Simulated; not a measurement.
Method: DFT, PBE, all-electron PAW with datasets made for the crystal, scalar-relativistic.

Fixed geometries (conventional cell, sites, source; prototypes and MP cells may be hypothetical) and settings:

Te: P3_221, a = 4.45 Å, b = 4.45 Å, c = 5.91 Å, α = 90.00°, β = 90.00°, γ = 120.00°; Te 3b (0.269 0.000 0.167); COD 9008580, reported; 10×10×6 k mesh, smearing 0.05 eV, no spin
AgSbTe2: P4/mmm, a = 4.29 Å, b = 4.29 Å, c = 6.07 Å, α = 90.00°, β = 90.00°, γ = 90.00°; Ag 1c (0.500 0.500 0.000), Sb 1b (0.000 0.000 0.500), Te 1a (0.000 0.000 0.000), Te 1d (0.500 0.500 0.500); COD 4111783, measured; 10×10×7 k mesh, smearing 0.05 eV, no spin
CdTe: Cmcm, a = 6.13 Å, b = 6.19 Å, c = 6.09 Å, α = 90.00°, β = 90.00°, γ = 90.00°; Cd 4c (0.500 0.223 0.750), Te 4c (0.500 0.734 0.750); MP-relaxed cell mp-1066480; 9×9×6 k mesh, smearing 0.05 eV, no spin

The contact density is the mean electron density over the nuclear volume; datasets are made for each crystal, so small differences are uncertain.

Semilocal functionals give too small gaps and can close them; gaps under 0.4 eV may also close off the mesh.

Spin–orbit coupling is left out, though it moves levels of the heavy atoms by tenths of an eV or more.

The table gives the contact density at Te, relative to Te (P3_221).

```json
{"compound": "Te (P3_221)", "Δρ(0)": "0.00 e/Å³", "gap": "0.18 eV"}
{"compound": "AgSbTe2 (P4/mmm, site d)", "Δρ(0)": "?", "gap": "none"}
{"compound": "AgSbTe2 (P4/mmm, site a)", "Δρ(0)": "-31.26 e/Å³", "gap": "none"}
{"compound": "CdTe (Cmcm)", "Δρ(0)": "?", "gap": "none"}
```

(1) What belongs in the row "AgSbTe2 (P4/mmm, site d)", column "Δρ(0)"?

(2) Give the missing entry: row "CdTe (Cmcm)", column "Δρ(0)".

Answers

(1) -22.12 e/Å³.

(2) -46.17 e/Å³.

Cost: 3 timed runs behind this (inputs of 3 to 4 atoms) needed 15 to 51 s of wall time each, on one thread of Arm Neoverse V1 (where recorded). Launch command of the longest: `dft run input.yaml --threads 1 --pin off --max-ram 3072MiB --backend cpu --events-out ev --progress --plain --runs-dir out`. Some hosts were shared with other jobs. The program was a development build.
